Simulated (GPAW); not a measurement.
# CdS (Hawleyite) (F-43m) in GPAW: relaxation of cell and atoms with PBEsol+D3(BJ)

Aim: the relaxation of cell and atoms of CdS (Hawleyite) with PBEsol+D3(BJ).

Everything below comes from runs of GPAW 26.7.0. Logs are shortened: lines on timing, memory, paths and dates and some standing lists are left out, and cuts for length are marked. The log counts tension as positive stress, the text compression.

## 1. The structure

It takes space group F-43m (No. 216, cubic). The conventional cell has a = 5.833 Å, b = 5.833 Å, c = 5.833 Å, α = 90.00°, β = 90.00°, γ = 90.00°. Around Cd (site symmetry -43m) lie 4 S at 2.53 Å. S (site symmetry -43m) has 4 Cd at 2.53 Å as nearest neighbours.

## 2. Relaxation of cell and atoms, PBEsol+D3(BJ)

File run.py:

```python
from ase import Atoms
from ase.calculators.mixing import SumCalculator
from ase.filters import FrechetCellFilter
from ase.io import write
from ase.optimize import BFGS
from dftd3.ase import DFTD3
from gpaw import GPAW, PW, setup_paths

setup_paths.insert(0, '.')

atoms = Atoms(['Cd', 'S'],
              cell=[[0.0, 2.9165, 2.9165],
                    [2.9165, 0.0, 2.9165],
                    [2.9165, 2.9165, 0.0]],
              scaled_positions=[[0.0, 0.0, 0.0],
                                [0.75, 0.75, 0.75]],
              pbc=True)

calc = GPAW(mode=PW(600),
            xc='PBEsol',
            kpts={'size': (8, 8, 8), 'gamma': True},
            occupations={'name': 'fermi-dirac', 'width': 0.05},
            nbands=18,
            convergence={'density': 1e-05, 'forces': 0.0001},
            maxiter=150,
            txt='gpaw.txt')
atoms.calc = SumCalculator([calc, DFTD3(method='pbesol', damping='d3bj')])
opt = BFGS(FrechetCellFilter(atoms), trajectory='relax.traj', logfile='-')
done = opt.run(fmax=0.02, steps=40)
calc.write('gs.gpw')
write('result.traj', atoms)
print('Converged:', done)
print('Cell:', atoms.cell.cellpar().round(4))
print('Volume:', round(atoms.get_volume(), 4))
print(atoms.get_scaled_positions().round(5))
```

Potentials or basis: PAW data sets generated in the run's folder for this functional, pw.

On the command line:

```console
$ gpaw-setup -f PBEsol Cd S
$ OMP_NUM_THREADS=1 python run.py
```

gpaw.txt:

```text
__  _  _
 | _ |_)|_||  |
 |__||  | ||/\| - 26.7.0

Input parameters:
  mode=PW(ecut=600.0),
  convergence={'density': 1e-05, 'forces': 0.0001},
  kpts=MonkhorstPack(size=(8, 8, 8), gamma=True),
  maxiter=150,
  nbands=18,
  occupations=Occupations(name='fermi-dirac', width=0.05),
  xc=XC(name='PBEsol')

Diagonalizing LCAO Hamiltonian
Converting LCAO to pw mode

                     S

       Cd

Atoms  # Å, Bohr magnetons
|   | symbol |        x |        y |        z |    initial magnetic moments |
|---|--------|----------|----------|----------|-----------------------------|
| 0 |     Cd | 0.000000 | 0.000000 | 0.000000 | ( 0.0000,  0.0000,  0.0000) |
| 1 |      S | 4.374750 | 4.374750 | 4.374750 | ( 0.0000,  0.0000,  0.0000) |

Unit cell  # Å
| periodic |        x |        y |        z |  lengths |    angles |
|----------|----------|----------|----------|----------|-----------|
|      yes | 0.000000 | 2.916500 | 2.916500 | 4.124554 | 60.000000 |
|      yes | 2.916500 | 0.000000 | 2.916500 | 4.124554 | 60.000000 |
|      yes | 2.916500 | 2.916500 | 0.000000 | 4.124554 | 60.000000 |

Number of symmetries: 24
Symmetry operations  # r_c * U_cc + t_c -> r_c
|    | kind |            matrix            |
|----|------|------------------------------|
|  0 |  E   |  1, 0, 0,  0, 1, 0,  0, 0, 1 |
|  1 |  σ   |  1, 0, 0,  0, 0, 1,  0, 1, 0 |
|  2 |  σ   |  1, 0,-1,  0, 1,-1,  0, 0,-1 |
|  3 |  C3  |  1, 0,-1,  0, 0,-1,  0, 1,-1 |
|  4 |  C3  |  1,-1, 0,  0,-1, 1,  0,-1, 0 |
|  5 |  σ   |  1,-1, 0,  0,-1, 0,  0,-1, 1 |
|  6 |  σ   |  0, 1, 0,  1, 0, 0,  0, 0, 1 |
|  7 |  C3  |  0, 1, 0,  0, 0, 1,  1, 0, 0 |
|  8 |  C2  |  0, 1,-1,  1, 0,-1,  0, 0,-1 |
|  9 |  S4  |  0, 1,-1,  0, 0,-1,  1, 0,-1 |
| 10 |  C3  |  0, 0, 1,  1, 0, 0,  0, 1, 0 |
| 11 |  σ   |  0, 0, 1,  0, 1, 0,  1, 0, 0 |
| 12 |  S4  |  0, 0,-1,  1, 0,-1,  0, 1,-1 |
| 13 |  C3  |  0, 0,-1,  0, 1,-1,  1, 0,-1 |
| 14 |  S4  |  0,-1, 1,  1,-1, 0,  0,-1, 0 |
| 15 |  C2  |  0,-1, 1,  0,-1, 0,  1,-1, 0 |
| 16 |  C3  |  0,-1, 0,  1,-1, 0,  0,-1, 1 |
| 17 |  S4  |  0,-1, 0,  0,-1, 1,  1,-1, 0 |
| 18 |  S4  | -1, 1, 0, -1, 0, 1, -1, 0, 0 |
| 19 |  C3  | -1, 1, 0, -1, 0, 0, -1, 0, 1 |
| 20 |  C3  | -1, 0, 1, -1, 1, 0, -1, 0, 0 |
| 21 |  S4  | -1, 0, 1, -1, 0, 0, -1, 1, 0 |
| 22 |  σ   | -1, 0, 0, -1, 1, 0, -1, 0, 1 |
| 23 |  C2  | -1, 0, 0, -1, 0, 1, -1, 1, 0 |
[... 165 lines left out ...]
Fermi level: 4.027
Eigenvalues  # (at kpt = [0.000, 0.000, 0.000])
| band index |      eig [eV] | occ [0-2] |
|------------|---------------|-----------|
|          0 |        -8.904 |     2.000 |
|          1 |        -4.199 |     2.000 |
|          2 |        -4.199 |     2.000 |
|          3 |        -4.199 |     2.000 |
|          4 |        -3.706 |     2.000 |
|          5 |        -3.706 |     2.000 |
[... 10 lines left out ...]
|         16 |        16.596 |     0.000 |
|         17 |        16.596 |     0.000 |

Gap: 0.985 eV
Transition (v -> c):
  (s=0, k=0, n=8, [0.00, 0.00, 0.00]) -> (s=0, k=0, n=9, [0.00, 0.00, 0.00])
No difference between direct/indirect transitions

Stress tensor  # eV/Ang^3
|        x |        y |        z |
|----------|----------|----------|
| 0.002985 | 0.000000 | 0.000000 |
| 0.000000 | 0.002985 | 0.000000 |
| 0.000000 | 0.000000 | 0.002985 |

Forces  # eV/Ang
|       x |        y |        z |
|---------|----------|----------|
| 0.00000 | -0.00000 | -0.00000 |  # Cd   0
| 0.00000 | -0.00000 | -0.00000 |  # S    1

Interpolating wave functions to new cell

                     S

       Cd

Atoms  # Å, Bohr magnetons
|   | symbol |         x |        y |        z |    initial magnetic moments |
|---|--------|-----------|----------|----------|-----------------------------|
| 0 |     Cd | -0.000000 | 0.000000 | 0.000000 | ( 0.0000,  0.0000,  0.0000) |
| 1 |      S |  4.363952 | 4.363952 | 4.363952 | ( 0.0000,  0.0000,  0.0000) |

Unit cell  # Å
| periodic |         x |         y |         z |  lengths |    angles |
|----------|-----------|-----------|-----------|----------|-----------|
|      yes | -0.000000 |  2.909301 |  2.909301 | 4.114374 | 60.000000 |
|      yes |  2.909301 | -0.000000 |  2.909301 | 4.114374 | 60.000000 |
|      yes |  2.909301 |  2.909301 | -0.000000 | 4.114374 | 60.000000 |

Number of symmetries: 24
Symmetry operations  # r_c * U_cc + t_c -> r_c
|    | kind |            matrix            |
|----|------|------------------------------|
|  0 |  E   |  1, 0, 0,  0, 1, 0,  0, 0, 1 |
|  1 |  σ   |  1, 0, 0,  0, 0, 1,  0, 1, 0 |
|  2 |  σ   |  1, 0,-1,  0, 1,-1,  0, 0,-1 |
|  3 |  C3  |  1, 0,-1,  0, 0,-1,  0, 1,-1 |
|  4 |  C3  |  1,-1, 0,  0,-1, 1,  0,-1, 0 |
|  5 |  σ   |  1,-1, 0,  0,-1, 0,  0,-1, 1 |
|  6 |  σ   |  0, 1, 0,  1, 0, 0,  0, 0, 1 |
|  7 |  C3  |  0, 1, 0,  0, 0, 1,  1, 0, 0 |
|  8 |  C2  |  0, 1,-1,  1, 0,-1,  0, 0,-1 |
|  9 |  S4  |  0, 1,-1,  0, 0,-1,  1, 0,-1 |
| 10 |  C3  |  0, 0, 1,  1, 0, 0,  0, 1, 0 |
| 11 |  σ   |  0, 0, 1,  0, 1, 0,  1, 0, 0 |
| 12 |  S4  |  0, 0,-1,  1, 0,-1,  0, 1,-1 |
| 13 |  C3  |  0, 0,-1,  0, 1,-1,  1, 0,-1 |
| 14 |  S4  |  0,-1, 1,  1,-1, 0,  0,-1, 0 |
| 15 |  C2  |  0,-1, 1,  0,-1, 0,  1,-1, 0 |
| 16 |  C3  |  0,-1, 0,  1,-1, 0,  0,-1, 1 |
| 17 |  S4  |  0,-1, 0,  0,-1, 1,  1,-1, 0 |
| 18 |  S4  | -1, 1, 0, -1, 0, 1, -1, 0, 0 |
| 19 |  C3  | -1, 1, 0, -1, 0, 0, -1, 0, 1 |
| 20 |  C3  | -1, 0, 1, -1, 1, 0, -1, 0, 0 |
| 21 |  S4  | -1, 0, 1, -1, 0, 0, -1, 1, 0 |
| 22 |  σ   | -1, 0, 0, -1, 1, 0, -1, 0, 1 |
| 23 |  C2  | -1, 0, 0, -1, 0, 1, -1, 1, 0 |
[... 164 lines left out ...]
Fermi level: 4.115
Eigenvalues  # (at kpt = [0.000, 0.000, 0.000])
| band index |      eig [eV] | occ [0-2] |
|------------|---------------|-----------|
|          0 |        -8.869 |     2.000 |
|          1 |        -4.147 |     2.000 |
|          2 |        -4.147 |     2.000 |
|          3 |        -4.147 |     2.000 |
|          4 |        -3.643 |     2.000 |
|          5 |        -3.643 |     2.000 |
[... 10 lines left out ...]
|         16 |        16.697 |     0.000 |
|         17 |        16.697 |     0.000 |

Gap: 1.000 eV
Transition (v -> c):
  (s=0, k=0, n=8, [0.00, 0.00, 0.00]) -> (s=0, k=0, n=9, [0.00, 0.00, 0.00])
No difference between direct/indirect transitions

Stress tensor  # eV/Ang^3
|         x |         y |         z |
|-----------|-----------|-----------|
|  0.000159 |  0.000000 | -0.000000 |
|  0.000000 |  0.000159 | -0.000000 |
| -0.000000 | -0.000000 |  0.000159 |

Forces  # eV/Ang
|        x |        y |       z |
|----------|----------|---------|
|  0.00000 | -0.00000 | 0.00000 |  # Cd   0
| -0.00000 |  0.00000 | 0.00000 |  # S    1

Interpolating wave functions to new cell

                    S

       Cd

Atoms  # Å, Bohr magnetons
|   | symbol |        x |         y |        z |    initial magnetic moments |
|---|--------|----------|-----------|----------|-----------------------------|
| 0 |     Cd | 0.000000 | -0.000000 | 0.000000 | ( 0.0000,  0.0000,  0.0000) |
| 1 |      S | 4.320326 |  4.320326 | 4.320326 | ( 0.0000,  0.0000,  0.0000) |

Unit cell  # Å
| periodic |        x |        y |        z |  lengths |    angles |
|----------|----------|----------|----------|----------|-----------|
|      yes | 0.000000 | 2.880217 | 2.880217 | 4.073242 | 60.000000 |
|      yes | 2.880217 | 0.000000 | 2.880217 | 4.073242 | 60.000000 |
|      yes | 2.880217 | 2.880217 | 0.000000 | 4.073242 | 60.000000 |

Number of symmetries: 24
Symmetry operations  # r_c * U_cc + t_c -> r_c
|    | kind |            matrix            |
|----|------|------------------------------|
|  0 |  E   |  1, 0, 0,  0, 1, 0,  0, 0, 1 |
|  1 |  σ   |  1, 0, 0,  0, 0, 1,  0, 1, 0 |
|  2 |  σ   |  1, 0,-1,  0, 1,-1,  0, 0,-1 |
|  3 |  C3  |  1, 0,-1,  0, 0,-1,  0, 1,-1 |
|  4 |  C3  |  1,-1, 0,  0,-1, 1,  0,-1, 0 |
|  5 |  σ   |  1,-1, 0,  0,-1, 0,  0,-1, 1 |
|  6 |  σ   |  0, 1, 0,  1, 0, 0,  0, 0, 1 |
|  7 |  C3  |  0, 1, 0,  0, 0, 1,  1, 0, 0 |
|  8 |  C2  |  0, 1,-1,  1, 0,-1,  0, 0,-1 |
|  9 |  S4  |  0, 1,-1,  0, 0,-1,  1, 0,-1 |
| 10 |  C3  |  0, 0, 1,  1, 0, 0,  0, 1, 0 |
| 11 |  σ   |  0, 0, 1,  0, 1, 0,  1, 0, 0 |
| 12 |  S4  |  0, 0,-1,  1, 0,-1,  0, 1,-1 |
| 13 |  C3  |  0, 0,-1,  0, 1,-1,  1, 0,-1 |
| 14 |  S4  |  0,-1, 1,  1,-1, 0,  0,-1, 0 |
| 15 |  C2  |  0,-1, 1,  0,-1, 0,  1,-1, 0 |
| 16 |  C3  |  0,-1, 0,  1,-1, 0,  0,-1, 1 |
| 17 |  S4  |  0,-1, 0,  0,-1, 1,  1,-1, 0 |
| 18 |  S4  | -1, 1, 0, -1, 0, 1, -1, 0, 0 |
| 19 |  C3  | -1, 1, 0, -1, 0, 0, -1, 0, 1 |
| 20 |  C3  | -1, 0, 1, -1, 1, 0, -1, 0, 0 |
| 21 |  S4  | -1, 0, 1, -1, 0, 0, -1, 1, 0 |
| 22 |  σ   | -1, 0, 0, -1, 1, 0, -1, 0, 1 |
| 23 |  C2  | -1, 0, 0, -1, 0, 1, -1, 1, 0 |
[... 165 lines left out ...]
Fermi level: 4.481
Eigenvalues  # (at kpt = [0.000, 0.000, 0.000])
| band index |      eig [eV] | occ [0-2] |
|------------|---------------|-----------|
|          0 |        -8.727 |     2.000 |
|          1 |        -3.931 |     2.000 |
|          2 |        -3.931 |     2.000 |
|          3 |        -3.931 |     2.000 |
|          4 |        -3.384 |     2.000 |
|          5 |        -3.384 |     2.000 |
[... 10 lines left out ...]
|         16 |        17.113 |     0.000 |
|         17 |        17.113 |     0.000 |

Gap: 1.058 eV
Transition (v -> c):
  (s=0, k=0, n=8, [0.00, 0.00, 0.00]) -> (s=0, k=0, n=9, [0.00, 0.00, 0.00])
No difference between direct/indirect transitions

Stress tensor  # eV/Ang^3
|         x |         y |         z |
|-----------|-----------|-----------|
| -0.012376 |  0.000000 |  0.000000 |
|  0.000000 | -0.012376 | -0.000000 |
|  0.000000 | -0.000000 | -0.012376 |

Forces  # eV/Ang
|        x |        y |       z |
|----------|----------|---------|
| -0.00000 | -0.00000 | 0.00000 |  # Cd   0
|  0.00000 |  0.00000 | 0.00000 |  # S    1

# Writing to gs.gpw (mode='')
```

It took 50 s on 1 thread of Arm Neoverse V1, shared host; peak memory 0.19 GiB.

Results:

| Item | Value |
| --- | --- |
| Free energy | -7.5762 eV |
| Relaxed volume | 23.89 Å³/atom |
| Relaxed cell | a = 4.073 Å, b = 4.073 Å, c = 4.073 Å, α = 60.00°, β = 60.00°, γ = 60.00° |
| Space group after relaxing (to 0.05 Å) | F-43m (No. 216) |
| Energy gained by relaxing | 6.1 meV/atom |
| Ionic steps | 3 |
| Pressure after relaxing | 0.1 GPa |
| Band gap on the k mesh | 1.06 eV, direct |
| Dispersion energy per atom | -0.282 eV |

The path:
| step | energy change (eV) | largest force (eV/Å) | pressure (GPa) | volume (Å³) |
| --- | --- | --- | --- | --- |
| 1 | 0.0000 | 0.0000 | -2.23 | 49.62 |
| 2 | -0.0045 | 0.0000 | -1.81 | 49.25 |
| 3 | -0.0121 | 0.0000 | 0.10 | 47.79 |

Final structure:
```xyz
2
Lattice="0.0000 2.8802 2.8802 2.8802 0.0000 2.8802 2.8802 2.8802 0.0000" Properties=species:S:1:pos:R:3 pbc="T T T"
Cd    0.0000    0.0000    0.0000
S     4.3203    4.3203    4.3203
```

Levels at points of the mesh, in eV from the valence-band top:
```csv
k point,band 6,band 7,band 8,band 9,band 10,band 11,band 12,band 13
"(0.00, 0.00, 0.00)",-7.30,0.00,0.00,0.00,1.06,6.37,6.37,6.37
"(0.50, 0.50, 0.00)",-6.82,-4.19,-2.07,-2.07,3.31,4.28,9.18,10.85
"(0.50, 0.50, 0.50)",-6.88,-4.73,-0.83,-0.83,2.92,6.86,6.86,7.40
```

Caveat: the real-space grid changes only in steps as the cell moves.
